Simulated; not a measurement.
# Stability test of a CsCaH3 cell

Theory: DFT PBE, scalar-relativistic, plane waves, PAW. Cutoff 420 eV; k points 6×6×6 on the computed 5-atom cell (Γ-centred); Gaussian smearing, width 0.02 eV; no spin polarisation.

The cell below (5 atoms, Pm-3m (No. 221)) is relaxed within its symmetry. It is a trial structure, and others of CsCaH3 can lie lower.

```xyz
5
Lattice="4.6212 0.0000 0.0000 0.0000 4.6212 0.0000 0.0000 0.0000 4.6212" Properties=species:S:1:pos:R:3 pbc="T T T"
Cs    0.0000    0.0000    0.0000
Ca    2.3106    2.3106    2.3106
H     2.3106    0.0000    2.3106
H     0.0000    2.3106    2.3106
H     2.3106    2.3106    0.0000
```

For the test it was strained at random by about 1.5 %, the atoms were moved at random (σ = 0.05 Å), and all was relaxed without symmetry on a coarse k mesh with 0.1 eV smearing.

(1) Does it come back?

Answers

(1) It returns to Pm-3m (No. 221), within 1 meV/atom of the start's energy. No instability shows in this cell, though one random start can't exclude a very soft mode.

Cost: 3 runs of about 0.49 core-minutes in all, on Arm Neoverse V1 (shared hosts).